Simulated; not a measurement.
GdBi (Fm-3m): majority and minority states

The geometry is a structure from the Materials Project, held fixed and not relaxed.

Settings: PBE, 9×9×9 k mesh, Fermi–Dirac smearing of 0.08 eV. LAPW is all-electron LAPW. Site moments are integrated in spheres about the atoms.

The run was typed so:

```yaml
crystal:
  lattice:
    - [0.0, 3.1941487437, 3.1941487437]
    - [3.1941487437, 0.0, 3.1941487437]
    - [3.1941487437, 3.1941487437, 0.0]
  atoms:
    - { symbol: Gd, position: [0.0, 0.0, 0.0], spin: 6.9 }
    - { symbol: Bi, position: [0.5, 0.5, 0.5] }
magnetization:
  spin_polarized: true
kpoints:
  mp_grid: { grid: [9, 9, 9] }
scf:
  occupations: { method: fermi_dirac, width: 0.08 }
hamiltonian:
  xc: pbe
  pseudopotentials: { kind: all_electron, lapw: { basis_error: 0.0005 } }
output:
  forces: true
  stress: true
  eigenvalues: false
  populations: true
  dos: { projected: true, de: 0.1, e_range: [-8, 5] }
```

Command: `dft run input.yaml --threads 1 --pin off --max-ram 3072MiB --backend cpu --events-out ev --progress --plain --runs-dir out`

Q: Give the density of states by spin, smoothed by a Gaussian of 0.15 eV.

A: 
```json
{"E − E_F (eV)": "-7.00", "majority (states/eV/cell)": "0.00", "minority (states/eV/cell)": "0.00"}
{"E − E_F (eV)": "-6.75", "majority (states/eV/cell)": "0.00", "minority (states/eV/cell)": "0.00"}
{"E − E_F (eV)": "-6.50", "majority (states/eV/cell)": "0.00", "minority (states/eV/cell)": "0.00"}
{"E − E_F (eV)": "-6.25", "majority (states/eV/cell)": "0.00", "minority (states/eV/cell)": "0.00"}
{"E − E_F (eV)": "-6.00", "majority (states/eV/cell)": "0.00", "minority (states/eV/cell)": "0.00"}
{"E − E_F (eV)": "-5.75", "majority (states/eV/cell)": "0.00", "minority (states/eV/cell)": "0.00"}
{"E − E_F (eV)": "-5.50", "majority (states/eV/cell)": "0.00", "minority (states/eV/cell)": "0.00"}
{"E − E_F (eV)": "-5.25", "majority (states/eV/cell)": "0.02", "minority (states/eV/cell)": "0.00"}
{"E − E_F (eV)": "-5.00", "majority (states/eV/cell)": "2.28", "minority (states/eV/cell)": "0.00"}
{"E − E_F (eV)": "-4.75", "majority (states/eV/cell)": "16.86", "minority (states/eV/cell)": "0.00"}
{"E − E_F (eV)": "-4.50", "majority (states/eV/cell)": "8.52", "minority (states/eV/cell)": "0.00"}
{"E − E_F (eV)": "-4.25", "majority (states/eV/cell)": "0.33", "minority (states/eV/cell)": "0.00"}
{"E − E_F (eV)": "-4.00", "majority (states/eV/cell)": "0.05", "minority (states/eV/cell)": "0.01"}
{"E − E_F (eV)": "-3.75", "majority (states/eV/cell)": "0.20", "minority (states/eV/cell)": "0.09"}
{"E − E_F (eV)": "-3.50", "majority (states/eV/cell)": "0.42", "minority (states/eV/cell)": "0.28"}
{"E − E_F (eV)": "-3.25", "majority (states/eV/cell)": "0.71", "minority (states/eV/cell)": "0.54"}
{"E − E_F (eV)": "-3.00", "majority (states/eV/cell)": "0.89", "minority (states/eV/cell)": "0.81"}
{"E − E_F (eV)": "-2.75", "majority (states/eV/cell)": "0.83", "minority (states/eV/cell)": "0.90"}
{"E − E_F (eV)": "-2.50", "majority (states/eV/cell)": "0.47", "minority (states/eV/cell)": "0.72"}
{"E − E_F (eV)": "-2.25", "majority (states/eV/cell)": "0.41", "minority (states/eV/cell)": "0.38"}
{"E − E_F (eV)": "-2.00", "majority (states/eV/cell)": "0.99", "minority (states/eV/cell)": "0.55"}
{"E − E_F (eV)": "-1.75", "majority (states/eV/cell)": "1.50", "minority (states/eV/cell)": "1.15"}
{"E − E_F (eV)": "-1.50", "majority (states/eV/cell)": "1.91", "minority (states/eV/cell)": "1.88"}
{"E − E_F (eV)": "-1.25", "majority (states/eV/cell)": "1.38", "minority (states/eV/cell)": "2.05"}
{"E − E_F (eV)": "-1.00", "majority (states/eV/cell)": "0.90", "minority (states/eV/cell)": "1.32"}
{"E − E_F (eV)": "-0.75", "majority (states/eV/cell)": "0.62", "minority (states/eV/cell)": "0.79"}
{"E − E_F (eV)": "-0.50", "majority (states/eV/cell)": "0.37", "minority (states/eV/cell)": "0.38"}
{"E − E_F (eV)": "-0.25", "majority (states/eV/cell)": "0.19", "minority (states/eV/cell)": "0.14"}
{"E − E_F (eV)": "0.00", "majority (states/eV/cell)": "0.14", "minority (states/eV/cell)": "0.23"}
{"E − E_F (eV)": "0.25", "majority (states/eV/cell)": "0.16", "minority (states/eV/cell)": "5.61"}
{"E − E_F (eV)": "0.50", "majority (states/eV/cell)": "0.22", "minority (states/eV/cell)": "16.56"}
{"E − E_F (eV)": "0.75", "majority (states/eV/cell)": "0.33", "minority (states/eV/cell)": "5.24"}
{"E − E_F (eV)": "1.00", "majority (states/eV/cell)": "0.50", "minority (states/eV/cell)": "0.54"}
{"E − E_F (eV)": "1.25", "majority (states/eV/cell)": "0.64", "minority (states/eV/cell)": "0.33"}
{"E − E_F (eV)": "1.50", "majority (states/eV/cell)": "0.79", "minority (states/eV/cell)": "0.42"}
{"E − E_F (eV)": "1.75", "majority (states/eV/cell)": "1.05", "minority (states/eV/cell)": "0.56"}
{"E − E_F (eV)": "2.00", "majority (states/eV/cell)": "1.09", "minority (states/eV/cell)": "0.66"}
{"E − E_F (eV)": "2.25", "majority (states/eV/cell)": "1.38", "minority (states/eV/cell)": "0.82"}
{"E − E_F (eV)": "2.50", "majority (states/eV/cell)": "2.27", "minority (states/eV/cell)": "1.02"}
{"E − E_F (eV)": "2.75", "majority (states/eV/cell)": "2.31", "minority (states/eV/cell)": "0.94"}
{"E − E_F (eV)": "3.00", "majority (states/eV/cell)": "1.57", "minority (states/eV/cell)": "1.19"}
{"E − E_F (eV)": "3.25", "majority (states/eV/cell)": "1.07", "minority (states/eV/cell)": "1.96"}
{"E − E_F (eV)": "3.50", "majority (states/eV/cell)": "1.37", "minority (states/eV/cell)": "2.30"}
{"E − E_F (eV)": "3.75", "majority (states/eV/cell)": "1.45", "minority (states/eV/cell)": "1.84"}
{"E − E_F (eV)": "4.00", "majority (states/eV/cell)": "1.29", "minority (states/eV/cell)": "0.88"}
{"E − E_F (eV)": "4.25", "majority (states/eV/cell)": "0.87", "minority (states/eV/cell)": "1.51"}
{"E − E_F (eV)": "4.50", "majority (states/eV/cell)": "0.77", "minority (states/eV/cell)": "1.89"}
```
Site moments (μB): Gd1 6.97, Bi2 -0.06. Cell moment 6.96 μB.

Löwdin populations of d and f shells (filled inner shells left out):

| shell | up | down |
| --- | --- | --- |
| Gd1 5d | 1.08 | 0.88 |
| Gd1 4f | 7.00 | 0.16 |

Further occupied bands lie below the window, the nearest with its top at -9.9 eV.

Without U a semilocal functional puts the f levels too near the Fermi level, which can change moments and the order of magnetic states; site and cell moments are spin moments. Spin–orbit coupling is left out although heavy atoms are present. With open f shells a run can end in a state that isn't the lowest. These are results for the start and cell typed. The real compound can order otherwise, in a larger cell, or not at all, since semilocal functionals at zero temperature often overstate magnetism.

Run time: the run behind this (2 atoms in its input) took 1.7 min (wall time) on one thread of Arm Neoverse N1, with a peak memory of 0.56 GiB. The host was shared, and the program was a development build.
